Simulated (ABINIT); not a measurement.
# MnIr: single point with PBE

MnIr:

```
Ir Mn
1.0
     2.72590    0.00000    0.00000
     0.00000    2.72590    0.00000
     0.00000    0.00000    3.64300
Ir Mn
1 1
Direct
  0.00000 0.00000 0.00000
  0.50000 0.50000 0.50000
```

- Program: ABINIT 10.8.3 (patched build)
- Task: single point
- Functional: PBE
- Potentials or basis: JTH PAW PBE v2.0
- Cutoff: 707 eV
- k mesh: 10 × 10 × 7
- Occupations: fermi-dirac, width 0.05 eV
- Spin: collinear spin, ferromagnetic start
- Starting moments: [1.5, 5.0] μB
- Fine-grid cutoff: 1306.15 eV

* Pressure: -9.9 GPa
* Band gap on the k mesh: none (metal or under the smearing width)
* Net moment: 1.59 μB per cell
* Site moments: Ir -0.15; Mn +1.70 μB
* Valence electrons inside the program's atomic spheres: Ir 13.56; Mn 13.20

Stress tensor (GPa, compression positive):
```
-12.44   0.00   0.00
  0.00 -12.44   0.00
  0.00   0.00  -4.95
```

Levels at points of the mesh, in eV from the Fermi level:
Spin up:
| k point | band 14 | band 15 | band 16 | band 17 | band 18 | band 19 |
| --- | --- | --- | --- | --- | --- | --- |
| (0.00, 0.00, 0.00) | -1.03 | -0.58 | 0.84 | 1.22 | 1.22 | 3.08 |
| (0.50, 0.00, 0.00) | -1.84 | -1.45 | -0.78 | -0.56 | 1.48 | 3.30 |
| (0.50, 0.50, 0.00) | 0.86 | 1.25 | 1.25 | 1.89 | 1.89 | 1.94 |
Spin down:
| k point | band 11 | band 12 | band 13 | band 14 | band 15 | band 16 | band 17 | band 18 |
| --- | --- | --- | --- | --- | --- | --- | --- | --- |
| (0.00, 0.00, 0.00) | -2.12 | -2.12 | -0.79 | -0.19 | 1.10 | 2.01 | 2.10 | 2.10 |
| (0.50, 0.00, 0.00) | -3.37 | -1.96 | -1.30 | -0.97 | -0.74 | 0.51 | 0.65 | 2.93 |
| (0.50, 0.50, 0.00) | -4.88 | 1.82 | 1.88 | 1.90 | 2.02 | 2.02 | 2.13 | 2.25 |

It took 3.4 min on 1 thread of Arm Neoverse V1, with other jobs on the host, peak memory 0.23 GiB.

Caveat: small starting moments can end in a higher magnetic state in this program; the moment fell far below its start of 5 μB, so a state of higher moment may lie lower in energy. The run has no spin-orbit coupling, so splittings on Ir are missing.
